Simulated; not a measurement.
# ZrN: the cost of one run

Method: DFT PBEsol, scalar-relativistic, plane waves, PAW.

2 further runs of the same task are left out: 2 set aside as unsound or not needed.

### Step 1. The starting structure

It takes space group Fm-3m (No. 225, cubic). The conventional cell has a = 4.553 Å, b = 4.553 Å, c = 4.553 Å, α = 90.00°, β = 90.00°, γ = 90.00°. Around Zr (site symmetry m-3m) lie 6 N at 2.28 Å. N (site symmetry m-3m) is surrounded by 6 Zr at 2.28 Å.

As a file:

```
CELL_PARAMETERS angstrom
0.00000 2.27641 2.27641
2.27641 0.00000 2.27641
2.27641 2.27641 0.00000
ATOMIC_POSITIONS crystal
Zr 0.00000 0.00000 0.00000
N 0.50000 0.50000 0.50000
```

It is the result of an earlier relaxation at this level (volume 11.80 Å³/atom; gap on the mesh: none (metal)).

### Step 2. Plan of the scan

The energy is mapped over two homogeneous strains (x along [1 0 0], y along [0 1 0], z along [0 0 1] of the conventional cell).

- strain +e along x and -e along y: 7 values from −11.0 to 11.0 %
- strain +e along z and -e/2 along x and y: 7 values from −4.00 to 4.00 %

Nothing else is relaxed (symmetry fixes all fractional coordinates). Energies count from the relaxed crystal. Points are written as (first, second).

### Step 3. The run at (−7.3 %, −4.00 %)

Contents of input.yaml:

```yaml
crystal:
  lattice:
    - [0.0, 2.4887970572, 2.1853518475]
    - [2.1550756188, 0.0, 2.1853518475]
    - [2.1550756188, 2.4887970572, 0.0]
  atoms:
    - { symbol: Zr, position: [0.0, 0.0, 0.0] }
    - { symbol: "N", position: [0.5, 0.5, 0.5] }
basis:
  ecutwfc: 520.0
kpoints:
  mp_grid: { grid: [16, 16, 16] }
hamiltonian:
  xc: pbesol
  pseudopotentials: { kind: paw, paw: { folder: soft_1 } }
scf:
  occupations: { method: gaussian, width: 0.15 }
output:
  forces: true
  stress: true
  eigenvalues: true
```

Launch:

```sh
> dft run input.yaml --threads 1 --pin off --max-ram 2048MiB --backend cpu --events-out ev --progress --plain --runs-dir out
```

What time and memory should one allow on 1 thread of Arm Neoverse N1, shared host?

About 24 s, with a peak of 0.49 GiB.
